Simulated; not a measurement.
LiPt: one input, then a changed one

The cell is the one relaxed in the Materials Project (mp-11807), not relaxed further here; entries there can be hypothetical. The listed cell was then made from it by scaling, straining or moving an atom.

First run: DFT, PBE, all-electron LAPW, scalar-relativistic.

Command: `dft run input.yaml --threads 1 --pin off --max-ram 2048MiB --backend cpu --events-out ev --progress --plain --runs-dir out` The run took 31 s on 1 thread of Intel(R) Xeon(R) 6975P-C (Granite Rapids) (shared host), peak memory 0.56 GiB.

```yaml
crystal:
  lattice:
    - [2.7913055808, 0.0, 0.0]
    - [-1.3956527904, 2.4173415427, 0.0]
    - [0.0, 0.0, 4.2388454526]
  atoms:
    - { symbol: Li, position: [0.0, 0.0, 0.5] }
    - { symbol: Pt, position: [0.6666666667, 0.3333333333, 0.0] }
kpoints:
  mp_grid: { grid: [14, 14, 8] }
scf:
  occupations: { method: fermi_dirac, width: 0.03 }
hamiltonian:
  xc: pbe
  pseudopotentials: { kind: all_electron, lapw: { basis_error: 0.0005 } }
output:
  forces: true
  stress: true
  eigenvalues: true
```

Result: converged; pressure -3.40 GPa; 8 SCF iterations.

Spin polarisation is left out, and whether a magnetic state lies lower isn't shown here.

No spin–orbit coupling, which matters for the heavy atoms here.

A second run of a changed input logged this at its end:

```
   |
13 |   max_iter: 75
14 | hamiltonian:
15 |   xc: b3-lyp
   |       ^ hamiltonian.xc: unknown variant `b3-lyp`, expected one of `lda`, `lda-pw`, `pw92`, `pbe`, `pbesol`, `rpbe`, `revpbe`, `blyp`, `pbe0`, `revpbe0`, `b3lyp`, `b3lyp5`, `hse06`, `wpbeh`, `hiss`, `lc_wpbe`, `cam_b3lyp`, `hf`, `r2scan`, `r2scanh`, `r2scan0`, `r2scan50`
16 |   pseudopotentials: { kind: all_electron, lapw: { basis_error: 0.0005 }…
17 | output:
   |
```

Problem. What was wrong with the input?

Solution. An unknown functional, by this change (others could give a like log):
```diff
@@ -11,6 +11,7 @@
 scf:
   occupations: { method: fermi_dirac, width: 0.03 }
+  max_iter: 75
 hamiltonian:
-  xc: pbe
+  xc: b3-lyp
   pseudopotentials: { kind: all_electron, lapw: { basis_error: 0.0005 } }
 output:
```
